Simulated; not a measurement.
CrTe2:

```
CELL_PARAMETERS angstrom
3.86326 0.00000 0.00000
-1.93163 3.34568 0.00000
0.00000 0.00000 6.19955
ATOMIC_POSITIONS crystal
Te 0.66667 0.33333 0.74788
Te 0.33333 0.66667 0.25212
Cr 0.00000 0.00000 0.50000
```

The cell is a database's computed one.

Base run:

| Quantity | Value |
| --- | --- |
| Program | unnamed code |
| Functional | PBE |
| Potentials or basis | built-in PAW |
| Cutoff | 420 eV (not typed: the program's choice for these potentials) |
| k mesh | 7 × 7 × 4 |
| Occupations | fermi-dirac, width 0.05 eV |
| Spin | collinear spin, ferromagnetic start |
| Starting moments | [0.0, 0.0, 3.8] μB |
| Fixed moment | 3.8 μB |

Its results: pressure 1.7 GPa; site moments Te +0.12; Cr +3.00 μB; largest force 0.040 eV/Å.

Task: The run is repeated on the same cell with these changes: fixed moment from 3.8 μB to 3 μB; moments at the start from [0.0, 0.0, 3.8] to [0.0, 0.0, 3.0]. What comes out?

Result: Pressure 0.0 GPa; site moments Te -0.05; Cr +2.86 μB; largest force 0.075 eV/Å.

Caveats: this functional lacks dispersion, which binds the layers, so the pressure and a relaxed spacing across them are unreliable; the total moment is fixed, so each spin has its own Fermi level; a cell with one magnetic atom can't hold antiferromagnetic order, which such compounds often take; the thresholds are loose for stress.

Timing: of two timed runs behind this (PBE single point; inputs of 3 atoms), the shorter needed 5.1 s of wall time and the longer 5.2 s, on 2 threads of Arm Neoverse V1. Launch command: `dft run input.yaml --threads 2 --pin off --max-ram 5632MiB --backend cpu --events-out ev --progress --plain --runs-dir out`. The hosts were shared with other jobs. The program was a development build.
